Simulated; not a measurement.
# ZrH2: stationary points along a deformation path

These are results of DFT PBEsol, scalar-relativistic, plane waves, PAW, not measurements. Cutoff 420 eV, Γ-centred 22×22×22 k-points, Gaussian smearing of 0.15 eV. No spin polarisation. Energies are free energies at this smearing, counted from the undisturbed cell; pressure is positive in compression.

The starting cell (as given, not relaxed at this level; it stands at -3.6 GPa, and it needn't be the usual structure):

```xyz
3
Lattice="-1.7600 1.7600 2.2245 1.7600 -1.7600 2.2245 1.7600 1.7600 -2.2245" Properties=species:S:1:pos:R:3 pbc="T T T"
Zr    0.0000    0.0000    0.0000
H     0.0000    1.7600    1.1122
H     1.7600    0.0000    1.1122
```

At fixed volume and fractional coordinates, lengths along (0.000, 0.000, 1.000) are scaled against those across it; ρ is that ratio over its starting value. V = 9.187 Å³/atom. Δσ is the stress along the axis less the mean stress across it (compression positive).

| ρ | ΔE (meV/atom) | Δσ (GPa) | space group |
| --- | --- | --- | --- |
| 0.850 | 34.7 | 13.47 | I4/mmm |
| 0.920 | 6.6 | 5.39 | I4/mmm |
| 1.000 | 0.0 | -0.76 | I4/mmm |
| 1.100 | 6.8 | -0.99 | I4/mmm |
| 1.200 | 3.7 | 1.51 | I4/mmm |

Question: How does the stress give the slope of the energy, and where is the energy stationary?

Answer: Along the path d ln(length) is 2/3 d ln ρ on the axis and −1/3 d ln ρ across it, so dE/d ln ρ = −(2/3) V Δσ: the energy falls with ρ where Δσ is positive. Δσ vanishes or changes sign between ρ = 0.920 and 1.000, a minimum (near 0.99 by linear interpolation); between ρ = 1.100 and 1.200, a maximum (near 1.14 by linear interpolation). Pairs of stationary points between two samples would go unseen, and could change a minimum read from distant neighbours into a maximum.

Question: Integrate that slope from ρ = 1 to 1.200 by the trapezoid rule.

Answer: With V/N in Å³ and 1 eV/Å³ = 160.2 GPa the slopes at ρ = 1.000, 1.100, 1.200 are 29, 38, -58 meV/atom per unit of ln ρ. The steps add 3.2 + (-0.9) = 2.3 meV/atom, against 3.7 from the energies; the trapezoid rule misses the curvature of the slope within each step.

In a metal these slopes depend on the k mesh and the smearing.

Time and hardware: 5 of the runs behind this (PBEsol single point; inputs of 3 atoms) took 24 to 31 s of wall time each (median 31 s), on one thread (processor not recorded). The program was a development build.
